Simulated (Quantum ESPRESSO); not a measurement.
The system is MnH2O2 (Pyrochroite).

```xyz
5
Lattice="3.2500 0.0000 0.0000 -1.6250 2.8146 0.0000 0.0000 0.0000 4.4800" Properties=species:S:1:pos:R:3 pbc="T T T"
Mn    0.0000    0.0000    0.0000
O     1.6250    0.9382    3.4675
O     0.0000    1.8764    1.0125
H     1.6250    0.9382    2.4819
H     0.0000    1.8764    1.9981
```

Program: Quantum ESPRESSO 7.5. Alike in all runs: task band structure; spin collinear, ferromagnetic start; cell as given; smearing fermi-dirac 0.05 eV.

Q: Order these runs on this cell by their band gap on the k mesh, lowest first.
A. level LDA; potentials or basis GBRV 1.5 LDA; k mesh 9 × 9 × 6; cutoff (eV) 612; SCF threshold 1e-09 Ry; form of the LDA correlation PZ81
B. level PBE; potentials or basis SSSP 1.3 efficiency PBE; k mesh 9 × 9 × 6; cutoff (eV) 884; SCF threshold 1e-09 Ry
C. level r2SCAN; potentials or basis SG15 PBE 1.2; k mesh 6 × 6 × 4; cutoff (eV) 1197; symmetry off; SCF threshold 1e-08 Ry

A: A (metal), B (0.28 eV), C (1.13 eV).

Caveats: a cell with one magnetic atom can't hold antiferromagnetic order, which such compounds often take; semilocal functionals often make such compounds metallic where correlation or magnetic order opens a gap, which also shifts bond lengths (some runs); forces of over 1 eV/Å show positions far from the minimum, so gaps and moduli don't describe the material at rest (some runs).

Wall times with 5 atoms in the input: LDA band structure, 79 s; PBE band structure, 1.8 min; r2SCAN band structure, 13 min. They ran on 2 MPI ranks of Arm Neoverse V1. The times give a sense of scale, and aren't a controlled comparison. The hosts were shared with other jobs, which can slow a run.
